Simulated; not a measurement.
CrRe5B2, space group Amm2, a conversion between chain and input file

Program: the Python package of the program (0.2.0).

The cells in order, each with its output:

```python
from pathlib import Path

import dft as az

XC = 'pbesol'
KMESH = (4, 9, 9)
FILLING = 'fermi_dirac'
WIDTH_EV = 0.1
```

```python
structure = (
    az.Lattice.from_parameters(7.212172, 2.909396, 9.332404, alpha=90, beta=90, gamma=90)
    .space_group(38, hermann_mauguin='Amm2')
    .atom('Cr', (0.0, 0.0, 0.425131))
    .atom('Re', (0.817882, 0.0, 0.131938))
    .atom('Re', (0.695707, 0.5, 0.363085))
    .atom('Re', (0.5, 0.5, 0.072803))
    .atom('B', (0.0, 0.5, 0.255223))
    .atom('B', (0.5, 0.0, 0.256796))
    .primitive()
    .moments(Cr=2.1)
)
```

```python
structure.resolved().sites[-1]
```

    Site(symbol='B', position=(0.5, 0.743204, 0.256796), moment=None, axis=None, held=None, saved=None)

```python
calculation = (
    structure.calculation()
    .functional(XC)
    .pseudopotentials('paw')
    .basis(41 * az.Ry)
    .kpoints(*KMESH)
    .occupations(FILLING, width=WIDTH_EV)
    .spin(az.SpinTreatment.COLLINEAR)
    .phonons('fd', supercell=2, temperatures=(0, 800, 100))
)
Path('written.yaml').write_text(calculation.to_yaml())
back = az.Calculation.from_yaml('written.yaml')
print(back.to_python())
print('same input:', back.to_yaml() == calculation.to_yaml())
```

    (
        az.Lattice.from_parameters(7.212172, 2.909396, 9.332404, alpha=90.0, beta=90.0, gamma=90.0)
        .space_group(38, hermann_mauguin="Amm2")
        .atom("Cr", (0.0, 0.0, 0.425131))
        .atom("Re", (0.817882, 0.0, 0.131938))
        .atom("Re", (0.695707, 0.5, 0.363085))
        .atom("Re", (0.5, 0.5, 0.072803))
        .atom("B", (0.0, 0.5, 0.255223))
        .atom("B", (0.5, 0.0, 0.256796))
        .primitive()
        .moments({"Cr": 2.1})
        .calculation()
        .basis(cutoff=557.833418042754)
        .kpoints(4, 9, 9)
        .functional("pbesol")
        .pseudopotentials(kind="paw")
        .spin("collinear")
        .occupations(method="fermi_dirac", width=0.1)
        .phonons(method="fd", supercell=(2, 2, 2), temperatures=(0.0, 800.0, 100.0))
    )
    
    same input: True

`written.yaml`, as written:
```yaml
crystal:
  lattice:
    a: 7.212172
    b: 2.909396
    c: 9.332404
    alpha: 90.0
    beta: 90.0
    gamma: 90.0
  space_group: 38
  setting:
    hermann_mauguin: Amm2
  atoms:
    - { symbol: Cr, position: [0.0, 0.0, 0.425131] }
    - { symbol: Re, position: [0.817882, 0.0, 0.131938] }
    - { symbol: Re, position: [0.695707, 0.5, 0.363085] }
    - { symbol: Re, position: [0.5, 0.5, 0.072803] }
    - { symbol: B, position: [0.0, 0.5, 0.255223] }
    - { symbol: B, position: [0.5, 0.0, 0.256796] }
  reduce_to_primitive: true
basis:
  ecutwfc: 557.833418042754
kpoints:
  mp_grid:
    grid: [4, 9, 9]
hamiltonian:
  xc: pbesol
  pseudopotentials:
    kind: paw
magnetization:
  spin_polarized: true
  per_species:
    Cr: 2.1
scf:
  occupations:
    method: fermi_dirac
    width: 0.1
phonons:
  method: fd
  supercell: [2, 2, 2]
  temperatures:
    t_min: 0.0
    t_max: 800.0
    t_step: 100.0
```

The input is only written out: it wasn't run, and its settings aren't tested. The structure comes from a database and needn't be a stable phase.

Time and hardware: the run behind this (8 atoms in its input) took 0.3 s of wall time on one thread of Arm Neoverse V2. The host was shared, so the time is rough. The program was a development build.
